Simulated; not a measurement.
The calculation used DFT PBE, scalar-relativistic, plane waves, PAW.

Plane waves to 420 eV, a k mesh through Γ of 9×9×12 on the computed 3-atom cell and Gaussian smearing (0.10 eV); no spin polarisation.

```yaml
crystal:
  lattice:
    - [4.72441, 0.00000, 0.00000]
    - [-2.36221, 4.09146, 0.00000]
    - [0.00000, 0.00000, 3.00345]
  atoms:
    - { symbol: Zr, position: [0.00550, 0.01100, 0.00000] }
    - { symbol: Ti, position: [0.66667, 0.33333, 0.50000] }
    - { symbol: Ti, position: [0.33333, 0.66667, 0.50000] }
```

Question: Is this geometry at equilibrium? Which atom feels the largest force?

Answer: It isn't. Atom 1 (Zr) feels (0.00, -0.18, 0.00) eV/Å, 0.180 eV/Å in size.

Question: Give all forces and the stress.

Answer:
| atom | Fx | Fy | Fz |
| --- | --- | --- | --- |
| Zr1 | 0.000 | -0.180 | 0.000 |
| Ti2 | 0.000 | 0.083 | 0.000 |
| Ti3 | 0.000 | 0.097 | 0.000 |
Stress (GPa, compression positive):
```
0.10 0.00 0.00
0.00 0.17 0.00
0.00 0.00 0.45
```

The PBE single point behind this (3 atoms in its input) took 17 s on one thread (processor not recorded). The program was a development build.
